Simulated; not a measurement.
# Ni, FeNi3: relaxing cell and atoms, part 1 of 2

Aim: for Ni, FeNi3, 2 runs in a chain (relaxing cell and atoms).

Method: DFT PBEsol, scalar-relativistic, plane waves, PAW.

**The experiment to reproduce.**

From “Multiple origins of extra electron diffractions in fcc metals”, 2023, arxiv:2311.10326, for a bulk crystal of Ni at 300 K: lattice constant a 3.524 Å.

The runs below are set against these values where they give the same quantity.

## (1) The starting structure

The structure is cubic, space group Fm-3m (No. 225). The conventional cell has a = 3.524 Å, b = 3.524 Å, c = 3.524 Å, α = 90.00°, β = 90.00°, γ = 90.00°. Ni (site symmetry m-3m) has 12 Ni at 2.49 Å as nearest neighbours.

As a file:

```xyz
1
Lattice="0.0000 1.7620 1.7620 1.7620 0.0000 1.7620 1.7620 1.7620 0.0000" Properties=species:S:1:pos:R:3 pbc="T T T"
Ni    0.0000    0.0000    0.0000
```

## (2) Relaxing cell and atoms: Ni, moments +

File input.yaml:

```yaml
crystal:
  lattice:
    - [0.0, 1.762, 1.762]
    - [1.762, 0.0, 1.762]
    - [1.762, 1.762, 0.0]
  atoms:
    - { symbol: Ni, position: [0.0, 0.0, 0.0], spin: 0.65 }
magnetization:
  spin_polarized: true
scf:
  occupations: { method: methfessel_paxton, width: 0.1 }
output:
  forces: true
  stress: true
  eigenvalues: true
  populations: true
  write_density: true
  write_potential: true
  elf: true
  volumetric_format: npy
hamiltonian:
  xc: pbesol
kpoints:
  mp_grid: { grid: [18, 18, 18] }
relax:
  f_tol: 0.02
  adjacent_minimum: "off"
  cell: { stress_tol: 0.05, fix: [shape] }
```

Command:

```sh
dft run input.yaml --threads 8 --pin off --max-ram 24576MiB --backend cpu --events-out ev --progress --plain --runs-dir out
```

What it wrote:

```text
Warning: RAYON_NUM_THREADS=8 ignored (pool sized by the plan → 8); use --threads N
Engine: dft, x86_64-unknown-linux-gnu
Pseudopotentials: kind: paw
Pseudopotential: Ni, paw, valence charge 18, recommended cutoff 420 eV (normal), Ni.paw
Functional definition: PBEsol
  exchange = pbesol_x
  correlation = pbesol_c
Crystal: 1 atoms, lattice volume = 10.941 Å³
Basis set: ecut = 420 eV, 181 PW (Γ), exchange–correlation on 36×36×36 points (8 copies of the dense FFT grid, shifted against one another)
Bands: 14, of which v1, the nominal top of the filled ones, is band 9 counted from 1 (8 counted from 0)
Symmetry: 48 space group operations
Space group: Fm-3m (ITA 225), of the structure as read, at distance tolerance 2.2e-5 Å
Magnetic group: BNS 225.116 (UNI 1618), of the structure as read, at distance tolerance 2.2e-5 Å
k-points: 195 of 5832
Non-local potential: Ni, projectors of the file, l = 0: 3, l = 1: 2, l = 2: 3, l = 3: 1
PAW form: soft (Blöchl's): semilocal exchange-correlation on the pseudo side does not see the compensation charge
PAW frozen core: Ni, regenerated for the run's functional, and the local potential with it (the file was generated under x = pbe(κ = 0.804, μ = 0.2195149727645171), c = pbe(β = 0.06672455060314922))
PAW one-centre angular grid: Ni, 590 points (default); XC on 64 Gauss nodes
Initial density: superposition of atomic densities (chi_scale 0.1, normalization cell)
Starting moments: Σ|m| = 0.65 μB on 1 of 1 site
Initial wavefunctions: pseudopotential atomic-orbital guess
Functional: x = pbesol(κ = 0.804, μ = 0.12345679012345678), c = pbesol(β = 0.046)
SCF iter   1: F=—  HF=-5804.360187 eV  |F-HF|=—  |Δ(HF+E_count)|=         —  Δρ=8.80e-2 (↑3.36e-2 ↓8.80e-2)  dr2=9.54e-1  dr2_m=7.60e-2  M=0.702 μB ∫|m|=0.745 μB  β_m=0.30  ethr=3.10e-3  ⟨swp⟩=5.3  Hψ=28664  notcnv=0
Mixer restart at iter 1: flushing history
preconditioner: auto → none  [metal: Δε(μ)=0.008 eV  Ē_g=15.742 eV  σ=0.100 eV  W_gap=0.05  n_scr=0 (ndim 8)  ℏωp=35.5 eV  f_vac=0.000  D(μ)=1.86/eV (n_scr^D=26)]
SCF iter   2: F=—  HF=-5804.094997 eV  |F-HF|=—  |Δ(HF+E_count)|=   2.65e-1  Δρ=5.82e-2 (↑5.82e-2 ↓2.64e-2)  dr2=3.62e-1  dr2_m=3.07e-2  M=0.673 μB ∫|m|=0.727 μB  β_m=0.25  ethr=3.10e-3  ⟨swp⟩=2.9  Hψ=12933  notcnv=0  defer=203
SCF iter   3: F=—  HF=-5804.284768 eV  |F-HF|=—  |Δ(HF+E_count)|=   1.90e-1  Δρ=2.73e-2 (↑2.73e-2 ↓1.08e-2)  dr2=2.63e-2  dr2_m=2.62e-2  M=0.679 μB ∫|m|=0.736 μB  β_m=0.32  ethr=2.01e-3  ⟨swp⟩=2.5  Hψ=9396  notcnv=0  defer=204
SCF iter   4: F=—  HF=-5804.689337 eV  |F-HF|=—  |Δ(HF+E_count)|=         —  Δρ=1.99e-2 (↑1.99e-2 ↓5.87e-3)  dr2=1.83e-2  dr2_m=1.22e-2  M=0.682 μB ∫|m|=0.753 μB  β_m=0.63  ethr=1.46e-4  ⟨swp⟩=2.4  Hψ=10191  notcnv=0  defer=214
Mixer restart at iter 4: flushing history
SCF iter   5: F=—  HF=-5804.887977 eV  |F-HF|=—  |Δ(HF+E_count)|=   1.99e-1  Δρ=2.99e-3 (↑2.03e-3 ↓2.99e-3)  dr2=3.34e-4  dr2_m=2.82e-4  M=0.650 μB ∫|m|=0.729 μB  β_m=0.63  ethr=1.02e-4  ⟨swp⟩=2.2  Hψ=12109  notcnv=0  defer=204
SCF iter   6: F=—  HF=-5804.938171 eV  |F-HF|=—  |Δ(HF+E_count)|=   5.02e-2  Δρ=1.55e-2 (↑9.51e-3 ↓1.55e-2)  dr2=3.93e-2  dr2_m=1.17e-3  M=0.628 μB ∫|m|=0.710 μB  β_m=0.63  ethr=1.86e-6  ⟨swp⟩=2.0  Hψ=11298  notcnv=0  defer=192
SCF iter   7: F=—  HF=-5804.954358 eV  |F-HF|=—  |Δ(HF+E_count)|=   1.62e-2  Δρ=3.27e-3 (↑1.56e-3 ↓3.27e-3)  dr2=5.57e-4  dr2_m=5.05e-4  M=0.626 μB ∫|m|=0.711 μB  β_m=0.81  ethr=1.86e-6  ⟨swp⟩=3.0  Hψ=12475  notcnv=0  defer=184
SCF iter   8: F=—  HF=-5804.954827 eV  |F-HF|=—  |Δ(HF+E_count)|=         —  Δρ=8.80e-4 (↑1.40e-4 ↓8.80e-4)  dr2=4.62e-5  dr2_m=1.91e-5  M=0.621 μB ∫|m|=0.707 μB  β_m=0.81  ethr=1.86e-6  ⟨swp⟩=2.0  Hψ=8652  notcnv=0  defer=193
Mixer restart at iter 8: flushing history
iteration 8: the input's own smearing fills from here on; a Gaussian of 0.1 eV has filled iterations ahead of it
SCF iter   9: F=—  HF=-5804.954890 eV  |F-HF|=—  |Δ(HF+E_count)|=   6.24e-5  S|Δr|=    0.00e0  Δρ=1.18e-3 (↑1.18e-3 ↓1.09e-3)  dr2=2.97e-4  dr2_m=1.19e-6  M=0.621 μB ∫|m|=0.707 μB  β_m=0.81  ethr=2.57e-7  ⟨swp⟩=2.0  Hψ=8810  notcnv=0  defer=193
SCF iter  10: F=—  HF=-5804.954838 eV  |F-HF|=—  |Δ(HF+E_count)|=   5.18e-5  S|Δr|=    0.00e0  Δρ=5.84e-4 (↑3.61e-4 ↓5.84e-4)  dr2=5.17e-5  dr2_m=1.72e-6  M=0.620 μB ∫|m|=0.706 μB  β_m=0.70  ethr=2.57e-7  ⟨swp⟩=2.0  Hψ=8889  notcnv=0  defer=193
SCF iter  11: F=—  HF=-5804.954828 eV  |F-HF|=—  |Δ(HF+E_count)|=   9.87e-6  S|Δr|=    0.00e0  Δρ=1.23e-4 (↑6.33e-5 ↓1.23e-4)  dr2=1.95e-6  dr2_m=1.27e-7  M=0.621 μB ∫|m|=0.706 μB  β_m=0.80  ethr=2.57e-7  ⟨swp⟩=2.1  Hψ=6909  notcnv=0  defer=193
SCF iter  12: F=—  HF=-5804.954828 eV  |F-HF|=—  |Δ(HF+E_count)|=   3.14e-7  S|Δr|=    0.00e0  Δρ=1.92e-5 (↑8.50e-6 ↓1.92e-5)  dr2=4.34e-8  dr2_m=3.99e-9  M=0.621 μB ∫|m|=0.706 μB  β_m=0.90  ethr=5.56e-10  ⟨swp⟩=8.0  Hψ=33132  notcnv=0
SCF iter  13: F=-5804.954828 eV  HF=-5804.954828 eV  |F-HF|=4.31e-10  |Δ(HF+E_count)|=   6.05e-9  S|Δr|=    0.00e0  Δρ=2.07e-6 (↑8.00e-7 ↓2.07e-6)  dr2=4.51e-10  dr2_m=4.96e-11  M=0.621 μB ∫|m|=0.706 μB  ethr=2.41e-10  ⟨swp⟩=6.3  Hψ=26109  notcnv=0
SCF 1 converged in 13 iterations: F = -5804.954828 eV  dr2 = 4.51e-10
relax step   1: F+E_penalty+E_count = -5804.95482763 eV  Δ(F+E_penalty+E_count) = +0.000e0 eV  max|allowed force component| = 0.000e0 eV/Å  Δτ_max = 0.0000 Å  P = -10.876 GPa  Ω = 10.941 Å³  fix = [alpha, beta, gamma, b/a, c/a]  (13 SCF iters, dr2 threshold 1.00e-7 eV, accepted)
[... 12 lines left out ...]
relax step   2: F+E_penalty+E_count = -5804.97040137 eV  Δ(F+E_penalty+E_count) = -1.557e-2 eV  max|allowed force component| = 0.000e0 eV/Å  Δτ_max = 0.0000 Å  P = -5.602 GPa  Ω = 10.642 Å³  energy of the carried Pulay correction = +9.403e-5 eV  fix = [alpha, beta, gamma, b/a, c/a]  (5 SCF iters, dr2 threshold 1.00e-7 eV, accepted)
[... 11 lines left out ...]
relax step   3: F+E_penalty+E_count = -5804.97528112 eV  Δ(F+E_penalty+E_count) = -4.880e-3 eV  max|allowed force component| = 0.000e0 eV/Å  Δτ_max = 0.0000 Å  P = +0.661 GPa  Ω = 10.343 Å³  energy of the carried Pulay correction = +1.911e-4 eV  fix = [alpha, beta, gamma, b/a, c/a]  (6 SCF iters, dr2 threshold 1.00e-7 eV, accepted)
[... 10 lines left out ...]
relax step   4: F+E_penalty+E_count = -5804.97533181 eV  Δ(F+E_penalty+E_count) = -5.069e-5 eV  max|allowed force component| = 0.000e0 eV/Å  Δτ_max = 0.0000 Å  P = -0.005 GPa  Ω = 10.373 Å³  energy of the carried Pulay correction = +1.814e-4 eV  fix = [alpha, beta, gamma, b/a, c/a]  (5 SCF iters, dr2 threshold 1.00e-7 eV, accepted)
[... 10 lines left out ...]
relax step   5: F+E_penalty+E_count = -5804.97511422 eV  Δ(F+E_penalty+E_count) = +2.176e-4 eV  max|allowed force component| = 0.000e0 eV/Å  Δτ_max = 0.0000 Å  P = +0.023 GPa  Ω = 10.373 Å³  fix = [alpha, beta, gamma, b/a, c/a]  stress off target by 2.27e-2 GPa on what of the cell is left free  SCF on the basis re-selected at this cell (its energy is not comparable with the rows above)  (6 SCF iters)
basis re-selected at this cell: Δ(F+E_penalty+E_count) = +2.176e-4 eV, ΔP = +0.028 GPa vs the last step (what re-selecting the basis moved, of the pressure what is left beyond the Pulay correction that the steps carried, after the strain that the cell walked since its last selection, with what the two solves' SCF thresholds leave and, on support functions, any second-order correction that the steps lacked; it is no measure of the basis error at this ecutwfc). This SCF's stress stands 2.27e-2 GPa from its target on what of the cell is left free (relax.cell.stress_tol is 5.00e-2 GPa) and its largest allowed force component is 0.00e0 eV/Å (relax.f_tol is 2.00e-2 eV/Å): within both
SCF converged after 6 iterations
Stability not checked: this state was not tested for a lower state beside it, because cold or Methfessel-Paxton smearing, or corrected tetrahedra, fill the levels in a way that the test cannot read (fill_not_monotonic; see scf.lower_state_search)
Magnetization: 0.6162 μB (9.3081 up, 8.6919 down)
Absolute magnetization: 0.6956 μB (∫|ρ↑−ρ↓|, with the PAW one-centre terms)
Spin contamination: 0.0054 ħ² per cell (⟨S²⟩ above its minimum at these occupations)
Per-site moments (μB) at R_I (Å): [(0.6502866663561281, 1.009773338631007)]
Free energy (F): -5804.975114 eV
Harris-Foulkes:  -5804.975114 eV  (|F-HF|=0.00e0)
Internal energy: -5804.975477 eV  (E = F + TS)
E sigma→0 (E₀):  -5804.975205 eV
Entropy (-TS):   0.000363 eV (0.363 meV/atom)
Fermi energy:    19.119403 eV
--- Per-component energies (eV) ---
  E_band       = -267.966247
  E_kinetic    = 283.252671
  E_local      = -3356.280749  (includes V_loc(G=0)·N_el)
  E_nonlocal   = 635.780879
  E_hartree    = 1400.526156
  E_xc         = -84.917015
  E_vxc        = -109.912182  (∫ρ·V_xc dr)
  E_paw        = -1594.106711  (= ΣΔE_a)
  E_vpaw       = -521.859703  (= ΣTr[D̂ρ^β])
  E_aug_tail   = 0.000478  (compensation charges beyond the density's cutoff)
  E_ewald      = -3089.428475
  E_core_change = 0.197289  (= ΣΔE_core)
  E_smearing   = 0.000363  (= −TS)
  E_closure    = 0.000000  (closes the sum)
  Σ components = -5804.975114   (vs F -5804.975114, Δ=0.00e0)
--- Forces (eV/Å), atoms counted from 1 ---
  atom   1  Ni    -0.00000000    -0.00000000    -0.00000000
  max |Σ_I F_I| component: 4.93e-32 eV/Å
--- Stress (GPa, compression-positive) ---
        0.022664      -0.000000       0.000000
       -0.000000       0.022664      -0.000000
        0.000000      -0.000000       0.022664
  P = ⅓ Tr σ = 0.0227 GPa (0.227 kbar)
--- Band table (eV; the first three rows and the last of 390) ---
  k-point 0 ↑: bands = ["-84.3235", "-44.7004", "-44.7004", "-44.7004", "9.6022", "16.5366", "16.5366", "16.5366", "17.8106", "17.8106", "42.9435", "47.2791", "47.2791", "47.2791"]
  k-point 1 ↑: bands = ["-84.3222", "-44.7084", "-44.7015", "-44.7015", "9.7276", "16.5019", "16.5661", "16.5661", "17.7977", "17.7977", "42.5998", "45.6384", "46.9608", "46.9608"]
  k-point 2 ↑: bands = ["-84.3185", "-44.7315", "-44.7048", "-44.7048", "10.0981", "16.4079", "16.6438", "16.6438", "17.7697", "17.7697", "40.8978", "44.2925", "46.3575", "46.3575"]
  k-point 194 ↓: bands = ["-83.4533", "-44.0987", "-44.0715", "-44.0089", "15.4002", "16.1467", "16.6960", "18.3423", "19.5193", "26.3781", "28.0878", "29.4730", "30.8512", "48.3581"]
--- Relaxed structure (4 steps of the walk, 4 accepted, 1 SCFs on fresh bases) ---
  F+E_penalty+E_count = -5804.97511422 eV   max|allowed force component| = 0.000e0 eV/Å   (the final SCF, on the basis selected at the relaxed cell)
  cell:  # Å, volume = 10.3725 Å³
    - [-7.785336267183537e-19, 1.7309516974724002, 1.7309516974724002]
    - [1.7309516974724002, 6.49913740985998e-20, 1.7309516974724002]
    - [1.7309516974724002, 1.7309516974724002, -2.4874023969741336e-18]
  atoms:
    - { symbol: Ni, position: [0.0, 0.0, 0.0] }
--- Löwdin populations: 1 site ---
  site symbol       q [e]    m [muB]
     0     Ni     17.7763     0.6434
  spilling = 0.012426 (of n_electrons = 18.000000)
```

It took 3 s on 8 threads of AMD EPYC 9R14 (Zen 4), shared host; peak memory 0.42 GiB.

Step by step:

| step | E - E(step 1) (eV/cell) | largest force component (eV/Å) | pressure (GPa) | volume (Å³) |
| --- | --- | --- | --- | --- |
| 1 | 0.0000 | 0.0000 | -10.88 | 10.94 |
| 2 | -0.0156 | 0.0000 | -5.60 | 10.64 |
| 3 | -0.0205 | 0.0000 | 0.66 | 10.34 |
| 4 | -0.0205 | 0.0000 | -0.01 | 10.37 |
| 5 | -0.0203 | 0.0000 | 0.02 | 10.37 |

Step 1 is the start. Step 5 repeats the geometry before it on a plane-wave basis chosen anew for that cell, so its energy need not be comparable with the rows above.

Lengths and angles in the start's conventional setting:

|  | before | after | change |
| --- | --- | --- | --- |
| a (Å) | 3.524 | 3.462 | -1.8 % |
| b (Å) | 3.524 | 3.462 | -1.8 % |
| c (Å) | 3.524 | 3.462 | -1.8 % |
| volume (Å³/atom) | 10.94 | 10.37 | -5.2 % |
| shortest distance (Å) | 2.492 | 2.448 | -1.8 % |
| space group (0.01 Å) | Fm-3m | Fm-3m | same |

Forces and stress were held to the start's 48 operations: a distortion of lower symmetry was not tested.

By site:

```csv
atom,moment in the atom's sphere (μB),Löwdin electrons
Ni1,0.65,17.78
```

The Löwdin counts miss 0.22 of the 18 electrons, which the atomic orbitals do not span, so they are no charges.

Axes a, b and c in the maps are those of this run's conventional cell (a, b, c = 3.462, 3.462, 3.462 Å).

Density in a lattice plane of the grid's cell (edges 3.46 and 3.46 Å, at 0.000 of the third edge), which holds Ni.

Values in e/Å³, 12 rows by 12 columns:
```
29.75 15.48  2.91  0.66  0.28  0.22  0.21  0.22  0.28  0.66  2.90 15.55
 4.69  2.91  0.94  0.42  0.30  0.28  0.28  0.28  0.30  0.42  0.93  2.90
 0.86  0.66  0.42  0.36  0.42  0.66  0.86  0.66  0.42  0.36  0.42  0.66
 0.28  0.28  0.30  0.42  0.94  2.91  4.69  2.90  0.93  0.42  0.30  0.28
 0.21  0.22  0.28  0.66  2.91 15.48 29.75 15.55  2.90  0.66  0.28  0.22
 0.19  0.21  0.28  0.86  4.69 29.75 60.56 29.75  4.69  0.86  0.28  0.21
 0.21  0.22  0.28  0.66  2.90 15.55 29.75 15.48  2.91  0.66  0.28  0.22
 0.28  0.28  0.30  0.42  0.93  2.90  4.69  2.91  0.94  0.42  0.30  0.28
 0.86  0.66  0.42  0.36  0.42  0.66  0.86  0.66  0.42  0.36  0.42  0.66
 4.69  2.90  0.93  0.42  0.30  0.28  0.28  0.28  0.30  0.42  0.94  2.91
29.75 15.55  2.90  0.66  0.28  0.22  0.21  0.22  0.28  0.66  2.91 15.48
60.56 29.75  4.69  0.86  0.28  0.21  0.19  0.21  0.28  0.86  4.69 29.75
```
Columns run along the first of these edges and rows up along the second, over one cell in 12 and 12 even steps from the bottom left corner. Atoms in the plane (fractional): Ni at (0.00, 0.00), Ni at (0.50, 0.50).

ELF in the same plane.

Ten even steps from '0' (0.18) to '9' (0.73):
```
875321000011111000012357
553210000111111100001235
332100001100000110000123
110000010000000000000001
000000000000000000000000
000001000001110000000000
000110000123332100001100
111100001235553210000111
111000012357875321000011
111000012468986421000011
111000012357875321000011
111100001235553210000111
000110000123332100001100
000000000001110000010000
000000000000000000000000
110000000000000001000001
332100001100000110000123
553210000111111100001235
875321000011111000012357
986421000011111000012468
```
Columns run along the first of these edges and rows up along the second, over one cell in 24 and 20 even steps from the bottom left corner. Atoms in the plane (fractional): Ni at (0.00, 0.00), Ni at (0.50, 0.50).

Both are smooth fields of the valence electrons: close to the nuclei they are not physical.

Spin density (up less down) in a lattice plane of the grid's cell (edges 3.46 and 3.46 Å, at 0.000 of the third edge), which holds Ni.

Values in e/Å³, 12 rows by 12 columns:
```
 1.26  0.66  0.10  0.01 -0.01 -0.01 -0.01 -0.01 -0.01  0.01  0.10  0.67
 0.10  0.10  0.03  0.00 -0.01 -0.01 -0.01 -0.01 -0.01  0.00  0.03  0.10
 0.01  0.01  0.00 -0.01  0.00  0.01  0.01  0.01  0.00 -0.01  0.00  0.01
-0.01 -0.01 -0.01  0.00  0.03  0.10  0.10  0.10  0.03  0.00 -0.01 -0.01
-0.01 -0.01 -0.01  0.01  0.10  0.66  1.26  0.67  0.10  0.01 -0.01 -0.01
-0.01 -0.01 -0.01  0.01  0.10  1.26  2.79  1.26  0.10  0.01 -0.01 -0.01
-0.01 -0.01 -0.01  0.01  0.10  0.67  1.26  0.66  0.10  0.01 -0.01 -0.01
-0.01 -0.01 -0.01  0.00  0.03  0.10  0.10  0.10  0.03  0.00 -0.01 -0.01
 0.01  0.01  0.00 -0.01  0.00  0.01  0.01  0.01  0.00 -0.01  0.00  0.01
 0.10  0.10  0.03  0.00 -0.01 -0.01 -0.01 -0.01 -0.01  0.00  0.03  0.10
 1.26  0.67  0.10  0.01 -0.01 -0.01 -0.01 -0.01 -0.01  0.01  0.10  0.66
 2.79  1.26  0.10  0.01 -0.01 -0.01 -0.01 -0.01 -0.01  0.01  0.10  1.26
```
Columns run along the first of these edges and rows up along the second, over one cell in 12 and 12 even steps from the bottom left corner. Atoms in the plane (fractional): Ni at (0.00, 0.00), Ni at (0.50, 0.50).

(Continued in part 2 of 2.)
